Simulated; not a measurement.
VO2:

```
V O
1.0
     4.47875    0.00000    0.00000
     0.00000    4.52951    0.00000
     0.00000    0.00000    3.03751
V O
2 4
Direct
  0.50000 0.50000 0.00000
  0.00000 0.00000 0.50000
  0.79027 0.19167 0.00000
  0.20973 0.80833 0.00000
  0.70973 0.69167 0.50000
  0.29027 0.30833 0.50000
```

The cell is a database's computed one.

Base run:

- Program: an electronic-structure code
- Functional: PBE
- Potentials or basis: built-in PAW
- Cutoff: 420 eV (not typed: the program's choice for these potentials)
- k mesh: 6 × 6 × 9
- Occupations: gaussian, width 0.013 eV
- Spin: collinear spin, ferromagnetic start
- Starting moments: [2.0, 2.0, 0.0, 0.0, 0.0, 0.0] μB

Its results: band gap on the k mesh none (metal or under the smearing width); pressure -8.6 GPa; net moment 2.00 μB per cell; site moments V +0.85; O -0.06 μB; largest force 0.240 eV/Å.

**Question.** The run is repeated on the same cell with these changes: functional from PBE to r2SCAN; cutoff from 420 eV (not typed: the program's choice for these potentials) to 500 eV (not typed: the program's choice for these potentials); occupations from gaussian, width 0.013 eV to fermi-dirac, width 0.05 eV. What comes out?

**Answer.** Band gap on the k mesh none (metal or under the smearing width); pressure -11.8 GPa; net moment 2.00 μB per cell; site moments V +0.88; O -0.06 μB; largest force 0.130 eV/Å.

Caveats: semilocal functionals often make such compounds metallic where correlation or magnetic order opens a gap, which also shifts bond lengths; the magnetic or orbital state may not be the lowest (some runs); the PAW data sets come from PBE, with cores solved anew for the run's functional, which leaves a small shift of forces and pressure (some runs).

Wall-clock times with 6 atoms in the input: PBE single point, 4.4 s; r2SCAN band structure, 22 s. They ran on 2 threads of AMD EPYC 9R45 (Zen 5). Launch command: `dft run input.yaml --threads 2 --pin off --max-ram 5632MiB --backend cpu --events-out ev --progress --plain --runs-dir out`. Each time covers all that its run computed. The hosts were shared with other jobs. The program was a development build.
